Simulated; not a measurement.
Relaxed structure of SO2 on the (100) surface of ZnS, one molecule per 47.3 Å² (the molecule's atoms stand last):

```yaml
crystal:
  lattice:
    - [7.58789, 0.00000, 0.00000]
    - [0.00000, 6.23549, 0.00000]
    - [0.00000, 0.00000, 24.71157]
  atoms:
    - { symbol: Zn, position: [0.50000, 0.99439, 0.32374] }
    - { symbol: Zn, position: [0.00000, 0.99439, 0.32374] }
    - { symbol: S, position: [0.50000, 0.62061, 0.32374] }
    - { symbol: S, position: [0.00000, 0.62061, 0.32374] }
    - { symbol: Zn, position: [0.75000, 0.49439, 0.36806] }
    - { symbol: Zn, position: [0.25000, 0.49439, 0.36806] }
    - { symbol: S, position: [0.75000, 0.12061, 0.36806] }
    - { symbol: S, position: [0.25000, 0.12061, 0.36806] }
    - { symbol: Zn, position: [0.75610, 0.98686, 0.45984] }
    - { symbol: Zn, position: [0.24073, 0.98845, 0.45975] }
    - { symbol: S, position: [0.74857, 0.61231, 0.45841] }
    - { symbol: S, position: [0.25265, 0.61326, 0.45935] }
    - { symbol: Zn, position: [0.00033, 0.44449, 0.48321] }
    - { symbol: Zn, position: [0.50077, 0.46933, 0.49938] }
    - { symbol: S, position: [0.99811, 0.10152, 0.50712] }
    - { symbol: S, position: [0.49861, 0.10156, 0.50305] }
    - { symbol: O, position: [0.26454, 0.84402, 0.59434] }
    - { symbol: S, position: [0.45632, 0.85083, 0.59105] }
    - { symbol: O, position: [0.53886, 0.64868, 0.57001] }
```

The calculation used DFT PBE+D3(BJ), scalar-relativistic, plane waves, PAW. Cutoff 420 eV; k points 2×3×1 on the computed 19-atom cell (Γ-centred); Gaussian smearing, width 0.05 eV; no spin polarisation. A dipole correction removes the field between periodic images along c.

The slab and the molecular layer are also computed alone at these places.

(1) How does the adsorption energy per molecule split into interaction and deformation?

(2) How much charge moves across the plane at z = 13.31 Å, midway between slab and molecule?

## Answers

(1) E_ads = -0.777 eV: interaction of the rigid parts -1.146 eV, deformation of the slab +0.304 eV, deformation of the molecule with its lateral interactions +0.065 eV.

(2) About 0.07 electrons a cell move up to the molecule; half the integral of |Δρ| is 0.48 e.

Wall-clock times, where recorded: PBE+D3(BJ) single point (3 runs, 3 to 19 atoms), 2.7 to 15 s each; PBE+D3(BJ) cell relaxation (4 atoms), 30 s; PBE+D3(BJ) relaxation (4 runs, 16 to 19 atoms), 79 s to 13 min each. They ran on 4 threads of Intel Xeon Platinum 8488C (Sapphire Rapids) or Intel Xeon at 2.7 GHz. Launch command of the longest: `dft run input.yaml --threads 4 --pin off --max-ram 12288MiB --backend cpu --events-out ev --progress --plain --runs-dir out`. The times give a sense of scale, and aren't a controlled comparison. The hosts were shared with other jobs. The program was a development build.
